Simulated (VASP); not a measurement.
Runs of VASP 6.6.1 on TiPbO3. It takes space group P4mm (No. 99, tetragonal). Conventional cell: a = 3.880 Å, b = 3.880 Å, c = 4.286 Å, α = 90.00°, β = 90.00°, γ = 90.00°. Pb (site symmetry 4mm) has 8 O at 2.51 to 2.80 Å as nearest neighbours. Around Ti (site symmetry 4mm) lie 5 O at 1.77 to 1.98 Å. Around O (site symmetry 4mm) lie 1 Ti at 1.77 Å. Around O (site symmetry 2mm) lie 2 Ti at 1.98 Å. The cell is a database's computed one.

```tsv
task	level	potentials or basis	cell	cutoff (eV)	smearing	other keys	gap on the mesh (eV)	pressure (GPa)	largest force (eV/Å)
band structure	revTPSS+D3(BJ)	VASP PAW PBE potentials, release 64 (Pb_d, Ti_sv, O)	as given	520	gaussian 0.1 eV	-	(b)	-2.7	0.40
single point	PBE	VASP PAW PBE potentials, release 64 (Pb_d_GW, Ti_sv_GW, O_GW)	as given	550	gaussian 0.1 eV	-	(c)	2.9	0.15
single point	SCAN+rVV10	VASP PAW PBE potentials, release 64 (Pb_d, Ti_sv, O)	as given	520	fermi-dirac 0.02 eV	-	2.29	-1.9	(a)
density of states	r2SCAN	VASP PAW PBE potentials, release 54 (Pb_d, Ti_sv, O)	cell strained at random at fixed volume	520	tetrahedron	LMAXMIX = 6; ISYM = -1	2.24	0.1	0.17
```

Alike in all rows: no spin polarisation; k mesh 7 × 7 × 6.

**Question.** Estimate the missing entries.

**Answer.** (a) 0.10; (b) 1.95; (c) 1.92.

Caveats: spin-orbit coupling is left out, which as a rule narrows the gap of such compounds by several tenths of an eV; the PAW data sets were made with another functional, which shifts forces and pressure a little (some runs); an odd mesh through Γ misses points on the zone boundary, where band edges often lie (some runs); the mesh misses the band edges, which the band path finds closer together (some runs).

A k mesh can miss the band edges, and the runs leave out spin-orbit coupling on Pb.

The runs don't all hold the same shells in valence.

Run times: 4 timed runs behind this (inputs of 5 atoms) needed 52 s to 15 min of wall time each, on one MPI rank of Intel Xeon 6975P-C (Granite Rapids). Among them: PBE single point, 52 s; revTPSS+D3(BJ) band structure, 7.6 min. Launch command of the longest: `mpirun -np 1 vasp_std > vasp.out`. This isn't a like-for-like benchmark. The hosts were shared with other jobs.
